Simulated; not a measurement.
This TiAl2 structure is the end of a relaxation. It was relaxed at this level from a cell as deposited in COD.

The calculation used DFT PBE, scalar-relativistic, plane waves, PAW. Cutoff 420 eV, Γ-centred mesh, Gaussian smearing, no spin polarisation.

```cif
data_structure
_symmetry_space_group_name_H-M 'P 1'
_symmetry_Int_Tables_number 1
_cell_length_a 6.3854
_cell_length_b 6.3854
_cell_length_c 4.0085
_cell_angle_alpha 90.000
_cell_angle_beta 90.000
_cell_angle_gamma 144.130
_cell_volume 95.77
loop_
_atom_site_label
_atom_site_type_symbol
_atom_site_fract_x
_atom_site_fract_y
_atom_site_fract_z
_atom_site_occupancy
Ti1 Ti 0.65605 0.34395 0.00000 1
Ti2 Ti 0.34395 0.65605 0.00000 1
Al1 Al 0.00000 0.00000 0.00000 1
Al2 Al 0.82709 0.17291 0.50000 1
Al3 Al 0.17291 0.82709 0.50000 1
Al4 Al 0.50000 0.50000 0.50000 1
```

Energies over the elements count from the elements' standard structures at the same level, with no fitted energy shifts.

(1) Find its symmetry and describe it.

(2) What is its formation energy per atom?

(3) Is it a metal?

## Answers

(1) Cmmm (No. 65), with Ti and Al ordered on fcc sites. Conventional cell: a = 3.933 Å, b = 12.150 Å, c = 4.008 Å. Ti has 10 Al at 2.73–2.89 Å and 2 Ti at 3.01 Å; around Al on a site of symmetry mmm lie 4 Ti at 2.73 Å and 8 Al at 2.81–2.90 Å; Al on a site of symmetry m2m is surrounded by 6 Al at 2.72–2.90 Å and 6 Ti at 2.82–2.89 Å; Al on a second site of symmetry mmm has 4 Ti at 2.76 Å and 8 Al at 2.81–2.88 Å.

(2) −0.43 eV/atom. Whether it is stable depends on the other phases of the system, which aren't compared here.

(3) Yes, bands cross the Fermi level on the 10×10×10 mesh.

The last run used a 10×10×10 mesh for its 6-atom cell and Gaussian smearing of 0.10 eV. A later test with randomly moved atoms came back to the same energy, though modes that don't fit the test's cell weren't probed.

Wall time of the runs with 6 atoms in the input, where recorded: PBE single point (2 runs), 3.4 to 15 s each; PBE cell relaxation (2 runs), 20 s to 2 min each. They ran on one thread of Arm Neoverse V1. Launch command: `dft run input.yaml --threads 1 --pin off --max-ram 2560MiB --backend cpu --events-out ev --progress --plain --runs-dir out`. Each time covers all that its run computed. The hosts were shared, so the times are rough. The program was a development build.
